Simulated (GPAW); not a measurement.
Runs of GPAW 26.7.0 on MgO. It takes space group Fm-3m (No. 225, cubic). The conventional cell has a = 4.194 Å, b = 4.194 Å, c = 4.194 Å, α = 90.00°, β = 90.00°, γ = 90.00°. Mg (site symmetry m-3m) is surrounded by 6 O at 2.10 Å. O (site symmetry m-3m) has 6 Mg at 2.10 Å as nearest neighbours. The cell is a database's computed one.

```tsv
task	level	potentials or basis	cell	band path	band points	optimizer	fmax	max steps	gap on the mesh (eV)	pressure (GPa)
band structure	revPBE	the program's PAW data sets (release 1.2.1) made for this functional, pw	as given	GXWKGLUWLK,UX	80	-	-	-	4.98	(c)
relaxation of cell and atoms	revPBE	the program's PAW data sets (release 1.2.1) made for this functional, pw	relaxed	-	-	BFGS	0.05 eV/Å	100	(a)	0.5
band structure	PBEsol	PAW data sets generated in the run's folder for this functional, pw	as given	GXWKGLUWLK,UX	100	-	-	-	4.78	3.1
band structure	BLYP	PAW data sets generated in the run's folder for this functional, pw	as given	GXWKGLUWLK,UX	100	-	-	-	5.17	8.6
band structure	RPBE	the program's PAW data sets (release 1.2.1) made for this functional, pw	as given	GXWKGLUWLK,UX	80	-	-	-	(b)	12.1
```

Alike in all rows: no spin polarisation; k mesh 11 × 11 × 11; cutoff (eV) 800; smearing fermi-dirac 0.05 eV.

Question: Estimate the missing entries.

Answer: (a) 4.38; (b) 5.00; (c) 11.1.

Caveats: the real-space grid changes only in steps as the cell moves (some runs).

Runs at the PBE level aren't shown here.

Wall times with 2 atoms in the input: revPBE band structure, 14 s; BLYP band structure, 14 s; RPBE band structure, 15 s; PBEsol band structure, 16 s; revPBE cell relaxation, 21 s. They ran on one thread of Intel Xeon 6975P-C (Granite Rapids). The times give a sense of scale, and aren't a controlled comparison. The hosts were shared, so the times are rough.
